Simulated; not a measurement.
A crystal relaxed with r2SCAN in a PAW code has space group P4/nmm:1 (No. 129) and a = 4.419 Å, c = 9.429 Å.

```json
{"atom": "Ba", "site": "2c", "x": "0.0000", "y": "0.5000", "z": "0.6567"}
{"atom": "Cu", "site": "2a", "x": "0.0000", "y": "0.0000", "z": "0.0000"}
{"atom": "Te", "site": "2c", "x": "0.5000", "y": "0.0000", "z": "0.8402"}
{"atom": "Xx", "site": "2b", "x": "0.5000", "y": "0.5000", "z": "0.5000"}
```

The r2SCAN gap is direct at Γ: 1.23 eV. With HSE06 the gap is 1.95 eV and direct, at Γ. PBE gives a direct gap of 0.95 eV at Γ. Meshes: r2SCAN 6×6×4, HSE06 4×4×2, PBE 6×6×4.

**Question.** Which element is Xx?
A. I
B. F
C. Br
D. Cl

**Answer.** B. Xx is F: BaCuTeF (P4/nmm) from a database of computed structures. Around Ba lie 4 F at 2.66 Å and 4 Te at 3.57 Å; around Cu lie 4 Te at 2.67 Å; around Te lie 4 Cu at 2.67 Å and 4 Ba at 3.57 Å; around F lie 4 Ba at 2.66 Å.

(Simulation; spin polarisation is off.)

Spin-orbit coupling is left out, which matters wherever the heavy atoms make up the band edges.

The meshes of the hybrids are coarse, so their gaps aren't converged to the digits shown.

Timing: 6 timed runs behind this (inputs of 8 atoms) took 18 s to 2.6 min of wall time each (median 78 s), on 4 threads of Arm Neoverse V1. Among them: PBE band structure, 18 s; r2SCAN single point, 21 s; r2SCAN relaxation, 98 s; HSE06 single point, 2.5 min. Each time covers all that its run computed. The hosts were shared, and the program was a development build.
